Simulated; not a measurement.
Theory: DFT PBE, scalar-relativistic, plane waves, PAW. All cells share a 420 eV cutoff and Γ-centred k meshes spaced at most about 0.3 Å⁻¹ (2π included). No spin polarisation.

Temperature and zero-point effects are left out.

Two forms of Li2S were relaxed alike.

A. Space group Fm-3m (No. 225), cubic, a = 5.706 Å. Around Li lie 4 S at 2.47 Å and 6 Li at 2.85 Å; S is surrounded by 8 Li at 2.47 Å.

B. Space group Pnma (No. 62), orthorhombic, a = 6.297 Å, b = 3.808 Å, c = 7.245 Å. Around Li on its first site lie 4 S at 2.41–2.45 Å and 8 Li at 2.80–3.05 Å; Li on its second site is surrounded by 3 S at 2.47–2.61 Å, 2 S at 2.88 Å and 8 Li at 2.89–3.06 Å; S is surrounded by 7 Li at 2.41–2.61 Å and 2 Li at 2.88 Å.

Question: Which is lower in energy, and by how much?

Answer: A is lower, by 57 meV/atom. A has the anti-fluorite type, space group Fm-3m (No. 225), 15.5 Å³/atom and a gap of 3.39 eV on its mesh; B has space group Pnma (No. 62), 14.5 Å³/atom and a gap of 3.93 eV. Counting S atoms around Li (those within 1.25 times the shortest such distance or 1.15 times the sum of covalent radii; a plus sign parts nearer from farther groups; a slash parts the counts of unlike sites), A has Li 4 and B has Li 4/3+2. The lower one is the more open, so pressure narrows the difference. Origin: A, reached from a cell as deposited in COD, among other starts; B, reached from a cell as deposited in COD. Shaken at random and relaxed again, A came back. Checks on A: no imaginary mode on a 2×2×2 q mesh.

Kohn–Sham gaps at this level usually fall short of measured ones.
